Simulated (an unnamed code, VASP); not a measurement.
Two plane-wave programs on CdO (Monteponite)

Contents of INCAR:

```
PREC = Accurate
ENCUT = 600
EDIFF = 1E-6
ISMEAR = -1
SIGMA = 0.05
LREAL = False
LASPH = True
NELM = 80
ALGO = Normal
ISIF = 3
LWAVE = False
LCHARG = False
GGA = RE
IVDW = 13
IBRION = 2
NSW = 40
EDIFFG = -0.01
```

KPOINTS

```
regular mesh
0
Gamma
  10 10 10
```

File POSCAR:

```
CdO
1.0
    0.0000000000      2.3495000000      2.3495000000
    2.3495000000      0.0000000000      2.3495000000
    2.3495000000      2.3495000000      0.0000000000
Cd O
1 1
Direct
    0.0000000000      0.0000000000      0.0000000000
    0.5000000000      0.5000000000      0.5000000000
```

File input.yaml:

```yaml
crystal:
  lattice:
    - [0.0, 2.3495, 2.3495]
    - [2.3495, 0.0, 2.3495]
    - [2.3495, 2.3495, 0.0]
  atoms:
    - { symbol: Cd, position: [0.0, 0.0, 0.0] }
    - { symbol: O, position: [0.5, 0.5, 0.5] }
hamiltonian:
  xc: revpbe
  pseudopotentials: { kind: paw }
  dispersion: d4
kpoints:
  mp_grid: { grid: [10, 10, 10] }
scf:
  occupations: { method: fermi_dirac, width: 0.05 }
output:
  forces: true
  stress: true
  write_density: true
  write_potential: true
  elf: true
  volumetric_format: npy
relax:
  f_tol: 0.01
  max_steps: 40
  cell: { stress_tol: 0.05 }
```

Alike in both runs: task relaxation of cell and atoms; functional revPBE; dispersion D4; k mesh 10 × 10 × 10; occupations fermi-dirac, width 0.05 eV; no spin polarisation.

|  | VASP | unnamed code |
| --- | --- | --- |
| version | VASP 6.6.1 | unnamed code |
| potentials or method | VASP PAW PBE potentials, release 64 (Cd, O) | unnamed-code PAW |
| plane-wave cutoff (eV) | 600 | 420 |
| valence electrons in the cell | 18 | 26 |

|  | VASP | unnamed code | unnamed code less VASP |
| --- | --- | --- | --- |
| gap on the k mesh at the Fermi level, each at its own relaxed structure (eV) | none | none | - |
| relaxed volume (Å³/atom) | 13.34 | 13.22 | -0.113 |
| relaxed cell length with the largest relative difference (Å) | 3.354 | 3.344 | -0.0095 |
| energy change over the relaxation (meV/atom) | -4 | -2 | +2.3 |

A gap of «none» marks a metal or a gap that the smearing closes. The two sets of potentials don't hold the same shells in valence.

Caveats: pairwise dispersion overbinds metals, which lowers pressure and volume; this crystal is a semiconductor, whose small gap the functional closes, so the metal is an error of the method; the PAW data sets were made with another functional, which shifts forces and pressure a little (VASP); the plane-wave basis is chosen anew once the cell has moved, so the energies of steps on either side of that aren't comparable (unnamed code); the pressure holds a Pulay correction of +0.5 GPa for the finite cutoff (unnamed code); the PAW data sets come from PBE, with cores solved anew for the run's functional, which leaves a small shift of forces and pressure (unnamed code). Zero-point motion and thermal expansion aren't in these numbers.

Run times:

- unnamed code: 5.3 s of wall time on 2 threads of an Arm Neoverse V1, started by `dft run input.yaml --threads 2 --pin off --max-ram 5632MiB --backend cpu --events-out ev --progress --plain --runs-dir out`.

Each time is that of a single run on a host shared with other jobs, which can slow it. The unnamed code's time covers its whole relaxation, of 6 steps. The unnamed code was a development build. These times show the scale of the cost.
